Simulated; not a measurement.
# ⁴⁵Sc NMR of the central transition in Sc2ZnS4

Cell: a computed structure from the Materials Project (it need not be an observed phase), taken as it stands.

Space group Fd-3m:1 (No. 227); a = 10.5004 Å.

| site | Wyckoff | site symmetry | x | y | z |
| --- | --- | --- | --- | --- | --- |
| Sc | 16c | .-3m | 0.6250 | 0.3750 | 0.8750 |
| Zn | 8b | -43m | 0.2500 | 0.2500 | 0.7500 |
| S | 32e | .3m | 0.3794 | 0.6206 | 0.1206 |

One atom of each set is listed; the run and its k-mesh use a cell of 14 atoms with edges of 7.42, 7.42, 7.42 Å.

Computed with an electronic-structure code: DFT, PBE, plane waves and PAW (field gradients read without the response of the frozen cores, which leaves them typically 4 to 6 % off), scalar-relativistic, 420 eV cutoff, Γ-centred 5×5×5 k-points, Fermi–Dirac smearing 0.02 eV.

⁴⁵Sc has I = 7/2 and Q = -220.0 mb (Pyykkö 2018); at 21.1 T its Larmor frequency is ν₀ = 218.6 MHz. Only the quadrupole interaction is simulated: positions count from each site's isotropic chemical shift, and J coupling is left out, as are shift anisotropy and dipolar coupling, which fast spinning averages.

Q: Simulate the second-order pattern (fast magic-angle spinning, Gaussian broadening 0.02 kHz) of site Sc (6 S at 2.58 Å).

A: The calculation gives C_Q = -3.84 MHz and η = 0.00, so ν_Q = 0.274 MHz and the centre of gravity lies at -0.786 ppm (-0.172 kHz).

offset (kHz), height and a bar:
```
  -0.4443          0 
  -0.4268          4 #
  -0.4092          6 ##
  -0.3917          6 ##
  -0.3742          6 ##
  -0.3566          7 ##
  -0.3391          7 ##
  -0.3216          7 ##
  -0.3040          8 ##
  -0.2865         14 ####
  -0.2690         71 #####################
  -0.2515         76 #######################
  -0.2339         54 ################
  -0.2164         47 ##############
  -0.1989         44 #############
  -0.1813         43 #############
  -0.1638         43 #############
  -0.1463         45 #############
  -0.1287         48 ##############
  -0.1112         53 ################
  -0.0937         66 ####################
  -0.0762        100 ##############################
  -0.0586         79 ########################
  -0.0411          6 ##
```

An axis of threefold or higher order runs through Sc, so V_zz lies along it and η is zero.

With a gap of 0.5 eV on this mesh, small gradients can still move by 0.1 × 10²¹ V/m² or more as the k-mesh gets denser.

The run behind this (14 atoms in its input) took 13 s of wall time on one thread of Intel Xeon Platinum 8488C (Sapphire Rapids), with a peak memory of 0.67 GiB. The command was `dft run input.yaml --threads 1 --pin off --max-ram 3072MiB --backend cpu --events-out ev --progress --plain --runs-dir out`. The host was shared, and the program was a development build.
